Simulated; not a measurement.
**GdCo3B2**

Computed with an electronic-structure code (plane waves, PAW, 500 eV cutoff): r²SCAN, scalar-relativistic, collinear spin, 8×8×10 k-mesh, Gaussian smearing of 0.05 eV; PAW files: the program's generated set soft_2.

```xyz
6
Lattice="5.0691 0.0000 0.0000 -2.5346 4.3789 0.0000 0.0000 0.0000 2.9330" Properties=species:S:1:pos:R:3 pbc="T T T"
Gd    0.0000    0.0000    0.0000
Co    2.5346    0.0000    1.4665
Co    1.2673    2.1895    1.4665
Co   -1.2673    2.1895    1.4665
B     0.0000    2.9172    0.0000
B     2.5346    1.4617    0.0000
```

The chain of runs began from a cell as deposited in COD, expanded in volume.

Magnetic state: ferrimagnetic, site spin moments Gd 7.08; Co 0.56, -0.62 μB.

Cell and atoms are those of this level's equilibrium.

Path: Γ–Y–C0 | Σ0–Γ–Z–A0 | E0–T–Y | Γ–S–R–Z–T, with Γ = (0.000, 0.000, 0.000), Y = (0.000, 0.500, 0.000), C0 = (0.332, 0.334, 0.000), Σ0 = (0.668, -0.334, 0.000), Z = (0.000, 0.000, 0.500), A0 = (0.668, -0.334, 0.500), E0 = (0.332, 0.334, 0.500), T = (0.000, 0.500, 0.500), S = (0.500, 0.000, 0.000), R = (0.500, 0.000, 0.500) in reciprocal vectors of the calculation's cell.

Question: Is it a metal or an insulator, and if it has a gap, where are the band edges on this path?

Answer: A metal: bands cross the Fermi level.

Levels between -5 and 3 eV from the Fermi level at the path's named points:
| point | spin | below E_F (eV) | above E_F (eV) |
| --- | --- | --- | --- |
| Γ | up | -4.54 -4.53 -4.29 -4.29 -4.28 -4.27 -4.27 -4.15 -4.05 -3.61 -2.35 -2.32 -1.91 -1.79 -1.06 -0.79 -0.76 -0.76 -0.69 -0.64 -0.47 | 0.67 0.80 1.71 1.98 2.06 |
| Γ | down | -4.34 -4.03 -3.64 -2.93 -2.54 -2.00 -1.94 -1.36 -0.98 -0.96 -0.86 -0.65 -0.29 -0.24 | 0.26 1.46 1.51 1.82 1.88 2.29 2.30 2.74 2.82 2.82 2.92 |
| Y | up | -4.59 -4.58 -4.54 -4.43 -4.33 -4.31 -4.29 -4.18 -3.48 -3.35 -3.33 -2.99 -2.87 -2.33 -1.87 -1.50 -1.44 -1.23 -1.10 -1.07 -0.48 -0.41 | 0.06 1.24 1.86 |
| Y | down | -4.05 -3.91 -3.74 -3.44 -2.75 -2.62 -2.26 -2.16 -2.04 -1.63 -1.56 -1.26 -1.24 -1.09 -0.96 | 0.79 1.39 2.10 2.37 2.38 2.48 2.77 2.83 2.90 2.94 |
| C0 and Σ0 | up | -4.58 -4.58 -4.42 -4.32 -4.32 -4.30 -4.25 -3.64 -3.39 -3.25 -3.09 -2.87 -2.76 -2.44 -2.15 -1.76 -1.41 -1.38 -1.10 -0.96 -0.83 -0.39 | 0.37 1.41 1.73 |
| C0 and Σ0 | down | -3.84 -3.47 -3.35 -3.24 -3.21 -2.83 -2.53 -2.29 -1.98 -1.60 -1.57 -1.35 -1.21 -0.96 -0.81 | 1.16 1.40 1.68 2.44 2.46 2.64 2.71 2.87 2.88 2.93 |
| Z | up | -4.57 -4.52 -4.51 -4.36 -4.35 -4.29 -4.19 -3.72 -3.71 -2.87 -2.77 -2.73 -2.67 -2.40 -2.26 -1.53 -1.47 -1.35 -1.25 -0.95 -0.90 -0.72 -0.39 | 0.62 0.67 0.86 |
| Z | down | -3.80 -3.77 -3.10 -2.87 -2.81 -2.58 -2.51 -2.37 -1.47 -1.45 -1.20 -1.16 -1.12 -0.99 -0.73 -0.69 -0.62 | 0.41 0.63 2.54 2.67 2.67 2.80 2.89 2.89 2.92 |
| A0 and E0 | up | -4.68 -4.58 -4.40 -4.40 -4.33 -4.32 -4.31 -4.28 -3.31 -3.24 -3.21 -3.21 -2.71 -2.17 -1.19 -1.14 -1.12 -0.92 -0.82 -0.55 | 0.15 0.49 0.61 2.01 |
| A0 and E0 | down | -4.55 -3.27 -3.21 -3.16 -3.07 -2.87 -2.41 -1.41 -1.30 -1.22 -1.21 -1.14 -0.94 -0.86 -0.13 | 0.51 1.75 2.42 2.46 2.75 2.94 2.94 2.97 |
| T | up | -4.56 -4.55 -4.43 -4.36 -4.33 -4.33 -4.29 -4.24 -3.41 -3.34 -3.22 -2.96 -2.57 -1.95 -1.66 -1.66 -1.30 -0.78 -0.77 -0.34 -0.18 | 0.54 0.82 1.46 2.83 |
| T | down | -4.87 -4.57 -3.60 -3.45 -2.98 -2.92 -2.42 -2.39 -1.62 -1.33 -1.19 -1.19 -1.13 -1.11 -0.88 -0.10 | 0.63 1.21 2.08 2.59 2.76 2.77 2.90 2.95 |
| S | up | -4.60 -4.55 -4.46 -4.39 -4.33 -4.31 -4.29 -4.19 -3.59 -3.42 -2.93 -2.90 -2.62 -2.57 -1.95 -1.45 -1.42 -1.36 -1.23 -1.10 -0.72 -0.62 | 0.46 1.38 1.74 |
| S | down | -4.34 -3.65 -3.56 -3.23 -3.05 -3.00 -2.87 -1.95 -1.80 -1.53 -1.52 -1.48 -1.26 -0.84 -0.71 | 1.12 1.42 1.58 2.39 2.45 2.56 2.79 2.83 2.90 2.94 |
| R | up | -4.64 -4.54 -4.42 -4.35 -4.33 -4.29 -4.28 -4.24 -3.54 -3.50 -3.15 -3.03 -2.38 -2.08 -1.45 -1.14 -1.13 -1.08 -0.99 -0.60 | 0.10 0.67 0.74 1.20 3.00 |
| R | down | -4.49 -3.47 -3.30 -3.17 -2.75 -2.63 -2.04 -2.00 -1.74 -1.46 -1.18 -0.92 -0.88 -0.64 -0.38 | 0.62 1.54 2.04 2.57 2.73 2.75 2.89 2.95 |

Without a U the 4f levels of Gd lie too near the Fermi level, so their share of the states there, and what hangs on it, is overstated. Scalar-relativistic only: spin–orbit splittings of the heavy atoms' levels are missing. The run wasn't fully tested for a lower electronic state. Site moments are of spin, integrated over atomic spheres.

Timing: the run behind this (6 atoms in its input, 2 SCF iterations) took 40 s of wall time on 4 threads of AMD EPYC 9B45 (Zen 5), with a peak memory of 2 GiB. Command: `dft run input.yaml --threads 4 --pin off --max-ram 8192MiB --backend cpu --events-out ev --progress --plain --runs-dir out`. The host was shared, and the program was a development build.
